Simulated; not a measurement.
## BaNbNO$_{2}$: energy from the work of forces and stress

```yaml
crystal:
  lattice:
    - [4.16900, 0.00000, 0.00000]
    - [0.00000, 4.16900, 0.00000]
    - [0.00000, 0.00000, 4.15121]
  atoms:
    - { symbol: Ba, position: [0.00000, 0.00000, 0.00000] }
    - { symbol: Nb, position: [0.50000, 0.50000, 0.50000] }
    - { symbol: N, position: [0.50000, 0.50000, 0.00000] }
    - { symbol: O, position: [0.00000, 0.50000, 0.50000] }
    - { symbol: O, position: [0.50000, 0.00000, 0.50000] }
```

All numbers below come from an electronic-structure code, DFT PBEsol, scalar-relativistic, plane waves, PAW.

Settings: cutoff 420 eV, Γ-centred mesh 8×8×8 on the computed 5-atom cell, Gaussian smearing of 0.10 eV; no spin polarisation.

At the start the stress (GPa, compression positive, xx yy zz yz xz xy) is -9.48 -9.48 -9.18 0.00 0.00 0.00 and all forces are under 0.005 eV/Å. Each variant moves atoms by u and then strains the cell by ε, so an atom ends at (r + u)(1 + ε); shears are tensor components, each standing twice in ε. The starting volume is 72.15 Å³.

Variant 1: strain (xx yy zz yz xz xy, %) -5.54 -5.54 0.46 0.00 0.00 0.00. There the stress is 18.39 18.39 -0.31 0.00 0.00 0.00 GPa.

Variant 2: strain (xx yy zz yz xz xy, %) 6.09 6.09 -2.91 0.00 0.00 0.00, moves (Å) Ba1 (0.000, 0.000, -0.025); Nb2 (0.000, 0.000, -0.171); N3 (0.000, 0.000, -0.005); O4 (0.000, 0.000, 0.100); O5 (0.000, 0.000, 0.100). There the stress is -21.92 -21.92 -2.28 0.00 0.00 0.00 GPa and the forces (eV/Å) are Ba1 (0.00, 0.00, -0.30); Nb2 (0.00, 0.00, 0.23); N3 (0.00, 0.00, 1.29); O4 (0.00, 0.00, -0.61); O5 (0.00, 0.00, -0.61).

Variant 3: strain (xx yy zz yz xz xy, %) 2.51 2.51 5.51 0.00 0.00 0.00. There the stress is -19.60 -19.60 -24.80 0.00 0.00 0.00 GPa.

Variant 4: strain (xx yy zz yz xz xy, %) -5.90 1.46 4.74 0.00 0.00 0.00. There the stress is 6.57 -11.51 -18.38 0.00 0.00 0.00 GPa.

Question: Estimate each change of free energy from forces and stresses by the trapezoid rule along the path (r + tu)(1 + tε), t from 0 to 1, and compare with the computed change.

Answer: The derivative of the energy along the path is −F·u(1 + tε) for the atoms and −V σ(1 + tε)⁻¹ : ε for the cell, with F, σ and V taken at t (σ positive in compression; 1 eV/Å³ = 160.2 GPa). Averaging t = 0 and t = 1 gives, in meV per atom:
| variant | work on atoms | work on cell | sum | computed |
| --- | --- | --- | --- | --- |
| 1 | 0.0 | 41.7 | 41.7 | 28.4 |
| 2 | 15.7 | 160.5 | 176.2 | 165.4 |
| 3 | 0.0 | 157.0 | 157.0 | 162.7 |
| 4 | 0.0 | 64.0 | 64.0 | 60.7 |

The rule is exact for a quadratic energy surface and overshoots a term ct³ by c/2, so the difference between the last two columns measures the net anharmonic part along the path (terms of opposite sign can cancel, and the finite basis adds a little): 3 to 47 % here. The largest difference belongs to a path far outside the harmonic range.

Time and hardware: 5 timed runs behind this (PBEsol single point; inputs of 5 atoms) took 7.6 to 13 s of wall time each (median 8.6 s), on one thread (processor not recorded). The program was a development build.
